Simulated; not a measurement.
Sensitivity of the gradients in KB6H6 to the input

This input was run with an electronic-structure code:

```yaml
crystal:
  lattice:
    - [0.0, 5.3145, 5.3145]
    - [5.3145, 0.0, 5.3145]
    - [5.3145, 5.3145, 0.0]
  atoms:
    - { symbol: K, position: [0.25, 0.25, 0.25] }
    - { symbol: K, position: [0.75, 0.75, 0.75] }
    - { symbol: B, position: [0.2187416767, 0.9477922427, 0.0522077573] }
    - { symbol: B, position: [0.9477922427, 0.2187416767, 0.7812583233] }
    - { symbol: B, position: [0.7812583233, 0.0522077573, 0.9477922427] }
    - { symbol: B, position: [0.0522077573, 0.7812583233, 0.2187416767] }
    - { symbol: B, position: [0.0522077573, 0.2187416767, 0.9477922427] }
    - { symbol: B, position: [0.7812583233, 0.9477922427, 0.2187416767] }
    - { symbol: B, position: [0.9477922427, 0.7812583233, 0.0522077573] }
    - { symbol: B, position: [0.2187416767, 0.0522077573, 0.7812583233] }
    - { symbol: B, position: [0.9477922427, 0.0522077573, 0.2187416767] }
    - { symbol: B, position: [0.2187416767, 0.7812583233, 0.9477922427] }
    - { symbol: B, position: [0.0522077573, 0.9477922427, 0.7812583233] }
    - { symbol: B, position: [0.7812583233, 0.2187416767, 0.0522077573] }
    - { symbol: H, position: [0.3738973595, 0.9084917619, 0.0915082381] }
    - { symbol: H, position: [0.9084917619, 0.3738973595, 0.6261026405] }
    - { symbol: H, position: [0.6261026405, 0.0915082381, 0.9084917619] }
    - { symbol: H, position: [0.0915082381, 0.6261026405, 0.3738973595] }
    - { symbol: H, position: [0.0915082381, 0.3738973595, 0.9084917619] }
    - { symbol: H, position: [0.6261026405, 0.9084917619, 0.3738973595] }
    - { symbol: H, position: [0.9084917619, 0.6261026405, 0.0915082381] }
    - { symbol: H, position: [0.3738973595, 0.0915082381, 0.6261026405] }
    - { symbol: H, position: [0.9084917619, 0.0915082381, 0.3738973595] }
    - { symbol: H, position: [0.3738973595, 0.6261026405, 0.9084917619] }
    - { symbol: H, position: [0.0915082381, 0.9084917619, 0.6261026405] }
    - { symbol: H, position: [0.6261026405, 0.3738973595, 0.0915082381] }
kpoints:
  mp_grid: { grid: [6, 6, 6] }
scf:
  occupations: { method: fermi_dirac, width: 0.05 }
hamiltonian:
  xc: pbe
  pseudopotentials: { kind: paw, source: dft }
output:
  forces: true
  stress: true
  populations: true
  efg:
    quadrupole_moments_barn: { K: 0.0603, B: 0.04059, H: 0.00285783 }
    contact_densities: true
```

It converged. Of its output the block on the nuclei alone is shown, without the SCF iterations, energies, forces and stress (one atom of each set):

```
--- PAW observables at the nuclei: V_zz in 10²¹ V/m², potentials from the cell's mean, atoms counted from 1 ---
  atom   1  K  V_zz =    -0.000000   η = 0.0000   by run symmetry: forbidden   C_q = -0.0000 MHz
            electrostatic potential = -2059.331959 V   contact ρ = 35076.537828 e/Å³
  atom   3  B  V_zz =    -0.869500   η = 0.0715   by run symmetry: allowed   C_q = -0.8534 MHz
            electrostatic potential = -318.978089 V   contact ρ = 486.389194 e/Å³
  atom  15  H  V_zz =    +1.871029   η = 0.0563   by run symmetry: allowed   C_q = +0.1293 MHz
            electrostatic potential = -37.826324 V   contact ρ = 3.184113 e/Å³
```

Problem. Can these gradients be trusted, and how do they compare with a run on standard settings?

Solution. As results of these settings, within the limits told below. Against the standard input the change is `kpoints.mp_grid.grid`: [5, 5, 5] → [6, 6, 6]; `hamiltonian.pseudopotentials`: {kind: paw} → {kind: paw, source: dft}. A site carries the number of its first atom; V_zz in 10²¹ V/m².

| site | atom | V_zz standard | η standard | V_zz here | η here |
| --- | --- | --- | --- | --- | --- |
| B | 3 | -0.73 | 0.08 | -0.87 | 0.07 |
| H | 15 | 1.92 | 0.06 | 1.87 | 0.06 |

The largest change of V_zz is on B, from -0.73 to -0.87. In per cent, |V_zz| changes by +19 on B, -2 on H (all sites that start above 0.5). Sites without a gradient aren't listed. The cutoff that the program takes moves with it, from 420 to 800 eV. The changed run reads another set of PAW files.

On the reference run: The entry's hydrogen positions were far off; the other atoms hardly move on relaxation.

Cost: of two timed runs behind this (inputs of 26 atoms), the shorter took 32 s of wall time and the longer 56 s, on one thread of Intel Xeon 6975P-C (Granite Rapids). Launch command: `dft run input.yaml --threads 1 --pin off --max-ram 2560MiB --backend cpu --events-out ev --progress --plain --runs-dir out`. The hosts were shared with other jobs. The program was a development build.
